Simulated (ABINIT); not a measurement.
A run of ABINIT 10.8.3 (patched build):

File run.abi:

```
# Pseudopotentials
pp_dirpath "./"
pseudos "Te_ONCV_PBE-1.2.upf, In_ONCV_PBE-1.2.upf"

# Structure
acell 8.231227049 8.231227049 8.231227049
rprim
     0.0000000000     0.7071067812     0.7071067812
     0.7071067812     0.0000000000     0.7071067812
     0.7071067812     0.7071067812     0.0000000000
ntypat 2
znucl 52 49
natom 2
typat 1 2
xred
     0.5000000000     0.5000000000     0.5000000000
     0.0000000000     0.0000000000     0.0000000000

# Plane-wave basis
ecut 26.0

# k points
kptopt 1
ngkpt 3 3 3
nshiftk 1
shiftk 0.0 0.0 0.0

# Exchange and correlation
ixc -428
hyb_mixing_sr 0.25

# Bands and occupations
nband 19
occopt 3
tsmear 0.05 eV

# SCF cycle
nstep 60
toldfe 1.0e-7

# Output
iomode 3
prtwf 0
prteig 0
prtebands 0
enunit 2
prtden 1
prtvha 1
prtvclmb 1
prtpot 1
prtelf 1
```

Potentials or basis: SG15 NC PBE v1.2.

Launch:

```console
$ mpirun --bind-to none -np 4 abinit run.abi > log 2>&1
```

Hardware: 4 MPI ranks on Arm Neoverse V1, with other jobs on the host.

Q: How long does it take, and how much memory?

A: Wall time 3.6 min on 4 MPI ranks on Arm Neoverse V1, on a shared host, peak memory 0.36 GiB a rank. Counts: scf iterations 11, mpi ranks 4, k points 4, bands 19, plane waves 2512.
